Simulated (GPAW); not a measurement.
Crystal: CdO (Monteponite).

```
CELL_PARAMETERS angstrom
0.00000 2.34950 2.34950
2.34950 0.00000 2.34950
2.34950 2.34950 0.00000
ATOMIC_POSITIONS crystal
Cd 0.00000 0.00000 0.00000
O 0.50000 0.50000 0.50000
```

| Property | Result |
| --- | --- |
| Program | GPAW 26.7.0 |
| Task | relaxation of cell and atoms |
| Functional | PBE |
| Potentials or basis | GPAW PAW data sets (gpaw-data 1.2.1) |
| Cutoff | 800 eV |
| Basis | pw |
| k mesh | 10 × 10 × 10 |
| Occupations | fermi-dirac, width 0.05 eV |
| Spin | no spin polarisation |

At the start: pressure 5.5 GPa; volume 12.97 Å³/atom.

Q: Where does the relaxation end?

A: Over 12 steps the energy falls by 9.1 meV/atom and the volume is 13.51 Å³/atom (+4.1 %); space group Fm-3m (No. 225, to 0.05 Å).

Step by step:
```csv
step,energy change (eV),largest force (eV/Å),pressure (GPa),volume (Å³)
1,0.0000,0.0000,5.55,25.94
2,-0.0056,0.0000,4.53,26.11
3,-0.0131,0.0000,2.76,26.44
4,-0.0178,0.0000,0.64,26.86
5,-0.0169,0.0000,-1.43,27.30
6,-0.0171,0.0000,-1.37,27.29
7,-0.0173,0.0000,-1.26,27.27
8,-0.0175,0.0000,-1.10,27.23
9,-0.0178,0.0000,-0.90,27.19
10,-0.0180,0.0000,-0.66,27.13
11,-0.0181,0.0000,-0.40,27.07
12,-0.0182,0.0000,-0.11,27.01
```

Final structure:
```cif
data_structure
_symmetry_space_group_name_H-M 'P 1'
_symmetry_Int_Tables_number 1
_cell_length_a 3.3679
_cell_length_b 3.3679
_cell_length_c 3.3679
_cell_angle_alpha 60.000
_cell_angle_beta 60.000
_cell_angle_gamma 60.000
_cell_volume 27.01
loop_
_atom_site_label
_atom_site_type_symbol
_atom_site_fract_x
_atom_site_fract_y
_atom_site_fract_z
_atom_site_occupancy
Cd1 Cd 0.00000 0.00000 0.00000 1
O1 O 0.50000 0.50000 0.50000 1
```

Caveat: the real-space grid changes only in steps as the cell moves.

Cost: the PBE cell relaxation behind this (2 atoms in its input) took 4.4 min (wall time) on one thread of Arm Neoverse V1. The host was shared with other jobs, which can slow a run.
